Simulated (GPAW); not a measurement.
# CuPd (Skaergaardite) (Pm-3m) in GPAW: further runs

Runs on CuPd (Skaergaardite). Level: PBEsol. Tasks: band structure.

All numbers are computed with GPAW 26.7.0; they aren't measurements. Logs are shortened: lines on timing, memory, paths and dates and some standing lists are left out, and cuts for length are marked. The log counts tension as positive stress, the text compression.

## Step 1: The structure

Symmetry: Pm-3m, No. 221, cubic system. Conventional cell: a = 2.988 Å, b = 2.988 Å, c = 2.988 Å, α = 90.00°, β = 90.00°, γ = 90.00°. Pd (site symmetry m-3m) has 8 Cu at 2.59 Å as nearest neighbours. Around Cu (site symmetry m-3m) lie 8 Pd at 2.59 Å.

## Step 2: Band structure, PBEsol

The input, run.py:

```python
from ase import Atoms
from ase.dft.bandgap import bandgap
from ase.io import write
from ase.units import GPa
from gpaw import GPAW, PW, setup_paths

setup_paths.insert(0, '.')

atoms = Atoms(['Pd', 'Cu'],
              cell=[[2.988, 0.0, 0.0],
                    [0.0, 2.988, 0.0],
                    [0.0, 0.0, 2.988]],
              scaled_positions=[[0.5, 0.5, 0.5],
                                [0.0, 0.0, 0.0]],
              pbc=True)

calc = GPAW(mode=PW(600),
            xc='PBEsol',
            kpts={'size': (9, 9, 9), 'gamma': True},
            occupations={'name': 'fermi-dirac', 'width': 0.05},
            nbands=26,
            convergence={'density': 1e-05, 'energy': 1e-05},
            maxiter=150,
            txt='gpaw.txt')
atoms.calc = calc
energy = atoms.get_potential_energy()
forces = atoms.get_forces()
stress = atoms.get_stress()
calc.write('gs.gpw')
write('result.traj', atoms)
print(f'Energy: {energy:.6f} eV')
print('Forces (eV/A):')
print(forces.round(4))
print('Stress (GPa):', (stress / GPa).round(3))
print('Fermi level:', round(calc.get_fermi_level(), 4), 'eV')
print(f'Gap: {bandgap(calc)[0]:.4f} eV, direct: {bandgap(calc, direct=True)[0]:.4f} eV')

path = atoms.cell.bandpath('GXMGRX,MR', npoints=80, eps=1e-4)
bs_calc = calc.fixed_density(kpts=path, symmetry='off', nbands=37,
                             convergence={'bands': 'CBM+6.0', 'eigenstates': 1e-6}, txt='bands.txt')
bs = bs_calc.band_structure()
bs.write('bs.json')
print(f'Gap on the path: {bandgap(bs_calc)[0]:.4f} eV')
```

Potentials or basis: PAW data sets generated in the run's folder for this functional, pw.

The run is started by

```console
gpaw-setup -f PBEsol Cu Pd
OMP_NUM_THREADS=1 python run.py
```

gpaw.txt:

```text
__  _  _
 | _ |_)|_||  |
 |__||  | ||/\| - 26.7.0

Input parameters:
  mode=PW(ecut=600.0),
  convergence={'density': 1e-05, 'energy': 1e-05},
  kpts=MonkhorstPack(size=(9, 9, 9), gamma=True),
  maxiter=150,
  nbands=26,
  occupations=Occupations(name='fermi-dirac', width=0.05),
  xc=XC(name='PBEsol')

Diagonalizing LCAO Hamiltonian
Converting LCAO to pw mode
   .------.
  /|      |
 * |      |
 | |  Pd  |
 | .------.
 |/      /
 Cu-----*

Atoms  # Å, Bohr magnetons
|   | symbol |        x |        y |        z |    initial magnetic moments |
|---|--------|----------|----------|----------|-----------------------------|
| 0 |     Pd | 1.494000 | 1.494000 | 1.494000 | ( 0.0000,  0.0000,  0.0000) |
| 1 |     Cu | 0.000000 | 0.000000 | 0.000000 | ( 0.0000,  0.0000,  0.0000) |

Unit cell  # Å
| periodic |        x |        y |        z |  lengths |    angles |
|----------|----------|----------|----------|----------|-----------|
|      yes | 2.988000 | 0.000000 | 0.000000 | 2.988000 | 90.000000 |
|      yes | 0.000000 | 2.988000 | 0.000000 | 2.988000 | 90.000000 |
|      yes | 0.000000 | 0.000000 | 2.988000 | 2.988000 | 90.000000 |

Number of symmetries: 48
Symmetry operations  # r_c * U_cc + t_c -> r_c
|    | kind |            matrix            |
|----|------|------------------------------|
|  0 |  E   |  1, 0, 0,  0, 1, 0,  0, 0, 1 |
|  1 |  σ   |  1, 0, 0,  0, 1, 0,  0, 0,-1 |
|  2 |  σ   |  1, 0, 0,  0, 0, 1,  0, 1, 0 |
|  3 |  C4  |  1, 0, 0,  0, 0, 1,  0,-1, 0 |
|  4 |  C4  |  1, 0, 0,  0, 0,-1,  0, 1, 0 |
|  5 |  σ   |  1, 0, 0,  0, 0,-1,  0,-1, 0 |
|  6 |  σ   |  1, 0, 0,  0,-1, 0,  0, 0, 1 |
|  7 |  C2  |  1, 0, 0,  0,-1, 0,  0, 0,-1 |
|  8 |  σ   |  0, 1, 0,  1, 0, 0,  0, 0, 1 |
|  9 |  C2  |  0, 1, 0,  1, 0, 0,  0, 0,-1 |
| 10 |  C3  |  0, 1, 0,  0, 0, 1,  1, 0, 0 |
| 11 |  S6  |  0, 1, 0,  0, 0, 1, -1, 0, 0 |
| 12 |  S6  |  0, 1, 0,  0, 0,-1,  1, 0, 0 |
| 13 |  C3  |  0, 1, 0,  0, 0,-1, -1, 0, 0 |
| 14 |  C4  |  0, 1, 0, -1, 0, 0,  0, 0, 1 |
| 15 |  S4  |  0, 1, 0, -1, 0, 0,  0, 0,-1 |
| 16 |  C3  |  0, 0, 1,  1, 0, 0,  0, 1, 0 |
| 17 |  S6  |  0, 0, 1,  1, 0, 0,  0,-1, 0 |
| 18 |  σ   |  0, 0, 1,  0, 1, 0,  1, 0, 0 |
| 19 |  C4  |  0, 0, 1,  0, 1, 0, -1, 0, 0 |
| 20 |  C2  |  0, 0, 1,  0,-1, 0,  1, 0, 0 |
| 21 |  S4  |  0, 0, 1,  0,-1, 0, -1, 0, 0 |
| 22 |  S6  |  0, 0, 1, -1, 0, 0,  0, 1, 0 |
| 23 |  C3  |  0, 0, 1, -1, 0, 0,  0,-1, 0 |
| 24 |  S6  |  0, 0,-1,  1, 0, 0,  0, 1, 0 |
| 25 |  C3  |  0, 0,-1,  1, 0, 0,  0,-1, 0 |
| 26 |  C4  |  0, 0,-1,  0, 1, 0,  1, 0, 0 |
| 27 |  σ   |  0, 0,-1,  0, 1, 0, -1, 0, 0 |
| 28 |  S4  |  0, 0,-1,  0,-1, 0,  1, 0, 0 |
| 29 |  C2  |  0, 0,-1,  0,-1, 0, -1, 0, 0 |
| 30 |  C3  |  0, 0,-1, -1, 0, 0,  0, 1, 0 |
| 31 |  S6  |  0, 0,-1, -1, 0, 0,  0,-1, 0 |
| 32 |  C4  |  0,-1, 0,  1, 0, 0,  0, 0, 1 |
| 33 |  S4  |  0,-1, 0,  1, 0, 0,  0, 0,-1 |
| 34 |  S6  |  0,-1, 0,  0, 0, 1,  1, 0, 0 |
| 35 |  C3  |  0,-1, 0,  0, 0, 1, -1, 0, 0 |
| 36 |  C3  |  0,-1, 0,  0, 0,-1,  1, 0, 0 |
| 37 |  S6  |  0,-1, 0,  0, 0,-1, -1, 0, 0 |
| 38 |  σ   |  0,-1, 0, -1, 0, 0,  0, 0, 1 |
| 39 |  C2  |  0,-1, 0, -1, 0, 0,  0, 0,-1 |
| 40 |  σ   | -1, 0, 0,  0, 1, 0,  0, 0, 1 |
| 41 |  C2  | -1, 0, 0,  0, 1, 0,  0, 0,-1 |
| 42 |  C2  | -1, 0, 0,  0, 0, 1,  0, 1, 0 |
| 43 |  S4  | -1, 0, 0,  0, 0, 1,  0,-1, 0 |
| 44 |  S4  | -1, 0, 0,  0, 0,-1,  0, 1, 0 |
| 45 |  C2  | -1, 0, 0,  0, 0,-1,  0,-1, 0 |
| 46 |  C2  | -1, 0, 0,  0,-1, 0,  0, 0, 1 |
| 47 |  i   | -1, 0, 0,  0,-1, 0,  0, 0,-1 |

BZ-sampling:
  Number of BZ points: 729
  Number of IBZ points: 35

  Monkhorst-Pack size: [9, 9, 9]
  Monkhorst-Pack shift: [0, 0, 0]

K-points  # in reciprocal-cell coordinates
|     |                                coordinates |     weight |
|-----|--------------------------------------------|------------|
|   0 | (  0.00000000,   0.00000000,   0.00000000) | 0.00137174 |
|   1 | (  0.11111111,   0.00000000,   0.00000000) | 0.00823045 |
|   2 | (  0.11111111,   0.11111111,   0.00000000) | 0.01646091 |
|   3 | (  0.11111111,   0.11111111,   0.11111111) | 0.01097394 |
|   4 | (  0.22222222,   0.00000000,   0.00000000) | 0.00823045 |
|   5 | (  0.22222222,   0.11111111,   0.00000000) | 0.03292181 |
|   6 | (  0.22222222,   0.11111111,   0.11111111) | 0.03292181 |
|   7 | (  0.22222222,   0.22222222,   0.00000000) | 0.01646091 |
|   8 | (  0.22222222,   0.22222222,   0.11111111) | 0.03292181 |
|   9 | (  0.22222222,   0.22222222,   0.22222222) | 0.01097394 |
| ... |                                            |            |
|  34 | (  0.44444444,   0.44444444,   0.44444444) | 0.01097394 |

Plane wave coefficients: 905
Cutoff: 600.0 eV

Spin-components: 1 (collinear spins)
Bands:           26
Projectors:      12
Spin-degeneracy: 2
Datatype:        complex128

Parallelization:
  kpt:    1
  domain: 1
  band:   1

Density:
  Valence electrons: 27.0
  Components: 1
  Grid points: [18 18 18]
  Charge: 0.0  # |e|

Potential:
  Grid points: [18 18 18]

species:
  Pd:
    name:    Palladium
    Z:       46.0
    valence: 16
    core:    30
    charge:  0.0  # [|e|]
    compensation charges:
      type: gauss
      rc: 0.38  # [Å]
      lmax: 2
    cutoffs:
      filter: 2.38  # [Å]
      core: 2.28  # [Å]
    projectors
    | kind |    occ | energy [eV] | rcut [Å] |
    |------|--------|-------------|----------|
    |   5s |  0.000 |      -3.290 |    1.228 |
    |   4p |  6.000 |     -51.151 |    1.360 |
    |   5p |  0.000 |      -0.235 |    1.360 |
    |   4d | 10.000 |      -4.049 |    1.228 |
    |    s |        |      23.922 |    1.228 |
    |    d |        |      23.162 |    1.228 |

    Using partial waves for Pd as LCAO basis

  Cu:
    name:    Copper
    Z:       29.0
    valence: 11
    core:    18
    charge:  0.0  # [|e|]
    compensation charges:
      type: gauss
      rc: 0.33  # [Å]
      lmax: 2
    cutoffs:
      filter: 2.06  # [Å]
      core: 2.43  # [Å]
    projectors
    | kind |    occ | energy [eV] | rcut [Å] |
    |------|--------|-------------|----------|
    |   4s |  1.000 |      -4.607 |    1.164 |
    |   4p |  0.000 |      -0.637 |    1.164 |
    |   3d | 10.000 |      -5.060 |    1.058 |
    |    s |        |      22.604 |    1.164 |
    |    p |        |      26.574 |    1.164 |
    |    d |        |      22.151 |    1.058 |

    Using partial waves for Cu as LCAO basis

Reference energy: -182145.080676  # eV

eigensolver:
  PPCG
  Converge bands: occupied
  niter=2

density mixing:
  MSR1-Mixer
  Pratt-step length: 0.05
  Maximum mixing coefficient: 0.75
  Old densities: 10
  SVD Regularization: 0.005
  Good broyden scale: 1.0
  Trust region scale: 1.0
  Backstep threshold: 4.0
  History deletion threshold: 6.0
  Fourier metric: weight=20.0, sigma=0.015

occupation numbers:
  Fermi-Dirac:
    width: 0.0500  # eV

poisson solver:
  ecut: 4800.0  # eV

xc functional:
  name: PBEsol with 2 nearest neighbor stencil

convergence criteria:
- Maximum integral of absolute [dens]ity change: 1e-05 electrons / valence electron
- Maximum [total energy] change in last 3 cyles: 1e-05 eV / valence electron
- Maximum integral of absolute [eigenst]ate change: 4e-08 eV^2 / valence electron
maximum number of iterations: 150

SCF iterations
|iter     | |      energy | eigst |  dens |
|---------|-|-------------|-------|-------|
|iter:   1| |  -11.265575 | -0.02 |       |
|iter:   2| |  -10.573150 | -2.45 | -0.92 |
|iter:   3| |   -9.340890 | -1.37 | -0.99 |
|iter:   4| |   -9.059877 | -2.35 | -1.49 |
|iter:   5| |   -9.042311 | -3.87 | -1.94 |
|iter:   6| |   -9.031022 | -3.57 | -2.19 |
|iter:   7| |   -9.030680 | -4.77 | -2.76 |
|iter:   8| |   -9.030691 | -6.60 | -3.76 |
|iter:   9| |   -9.030695c| -6.85 | -4.13 |
|iter:  10| |   -9.030695c| -8.20c| -5.17c|

Converged in 10 steps
Energy contributions relative to reference atoms: (reference = -182145.080676)

Energy contributions:
  Kinetic:         -16.681245
  Coulomb:           9.344798
  Zero:             -0.103739
  External:          0.000000
  Xc:               -1.583277
  Entropy:          -0.014462
  Spinorbit:         0.000000
  ----------------------------
  Free energy:      -9.037926
  Extrapolated:     -9.030695

dipole moment: (-6.505937, -6.505937, -6.505937)  # |e|*Ang

Fermi level: 8.210
Eigenvalues  # (at kpt = [0.000, 0.000, 0.000])
| band index |      eig [eV] | occ [0-2] |
|------------|---------------|-----------|
|          0 |       -41.231 |     2.000 |
|        ... |               |           |
|          6 |         5.798 |     2.000 |
|          7 |         5.798 |     2.000 |
|          8 |         5.798 |     2.000 |
|          9 |         7.115 |     2.000 |
|         10 |         7.115 |     2.000 |
|         11 |         8.100 |     1.797 |
[... 8 lines left out ...]
|         20 |        30.655 |     0.000 |
|         21 |        30.655 |     0.000 |
|        ... |               |           |
|         25 |        39.234 |     0.000 |

No gap
No difference between direct/indirect transitions

Forces  # eV/Ang
|        x |        y |        z |
|----------|----------|----------|
|  0.00000 |  0.00000 |  0.00000 |  # Pd   0
| -0.00000 | -0.00000 | -0.00000 |  # Cu   1

Stress tensor  # eV/Ang^3
|        x |        y |        z |
|----------|----------|----------|
| 0.021421 | 0.000000 | 0.000000 |
| 0.000000 | 0.021421 | 0.000000 |
| 0.000000 | 0.000000 | 0.021421 |

# Writing to gs.gpw (mode='')
```

It took 48 s on 1 thread of Arm Neoverse V1, shared host; peak memory 0.23 GiB.

Results:

| Property | Result |
| --- | --- |
| Free energy | -9.0379 eV |
| Pressure | -3.4 GPa |
| Band gap along the path | none (metal or under the smearing width) |

Levels at the corners of the path, in eV from the Fermi level:
```
point  band 11  band 12  band 13  band 14  band 15
    Γ    -1.09    -0.11    -0.11    -0.11     8.97
    X    -1.95    -1.59    -0.98    -0.60     1.12
    M    -0.23     0.04     0.04     0.82     0.82
    Γ    -1.09    -0.11    -0.11    -0.11     8.97
    R    -1.23    -0.17    -0.17     6.39     7.96
    X    -1.95    -1.59    -0.98    -0.60     1.12
    M    -0.23     0.04     0.04     0.82     0.82
    R    -1.23    -0.17    -0.17     6.39     7.96
```

Caveat: with these Cu and Au data sets, volumes or pressures lay over 1.5 % or 2 GPa off other programs in two to four cells of ten.

## Step 3: Band structure, PBEsol, spin-orbit coupling, no magnetisation

Changes to run.py since step 2:

```diff
@@ -1 +1,2 @@
+import numpy as np
 from ase import Atoms
@@ -5,2 +6,3 @@
 from gpaw import GPAW, PW, setup_paths
+from gpaw.spinorbit import soc_eigenstates
 
@@ -43 +45,7 @@
 print(f'Gap on the path: {bandgap(bs_calc)[0]:.4f} eV')
+
+soc = soc_eigenstates(bs_calc, theta=90, phi=0)
+np.savetxt('soc_bands.dat', soc.eigenvalues(), fmt='%.4f')
+mesh = soc_eigenstates('gs.gpw', theta=90, phi=0)
+np.savetxt('soc_mesh.dat', mesh.eigenvalues(), fmt='%.4f')
+print('Fermi level with spin-orbit coupling:', round(mesh.fermi_level, 4), 'eV')
```

Potentials or basis: PAW data sets generated in the run's folder for this functional, pw.

The run is started by

```console
gpaw-setup -f PBEsol Cu Pd
OMP_NUM_THREADS=1 python run.py
```

It took 51 s on 1 thread of Arm Neoverse V1, shared host; peak memory 0.32 GiB.

It converged, with:

```
Free energy             : -9.0379 eV
Pressure                : -3.4 GPa
Band gap along the path : none (metal or under the smearing width)
```

Levels at the corners of the path, in eV from the Fermi level:
```tsv
point	band 24	band 25	band 26	band 27	band 28	band 29
Γ	-0.22	-0.22	-0.22	0.06	0.06	8.63
X	-1.58	-0.97	-0.97	-0.61	-0.61	1.11
M	0.01	0.09	0.09	0.70	0.70	0.89
Γ	-0.22	-0.22	-0.22	0.06	0.06	8.63
R	-0.19	-0.19	-0.19	6.37	6.37	7.65
X	-1.58	-0.97	-0.97	-0.61	-0.61	1.11
M	0.01	0.09	0.09	0.70	0.70	0.89
R	-0.19	-0.19	-0.19	6.37	6.37	7.65
```

Caveat: with these Cu and Au data sets, volumes or pressures lay over 1.5 % or 2 GPa off other programs in two to four cells of ten; spin-orbit coupling was added after a scalar SCF, so levels and gaps hold it while energy, forces, pressure and moments don't; this program's spin-orbit splittings come out too wide for heavy elements.
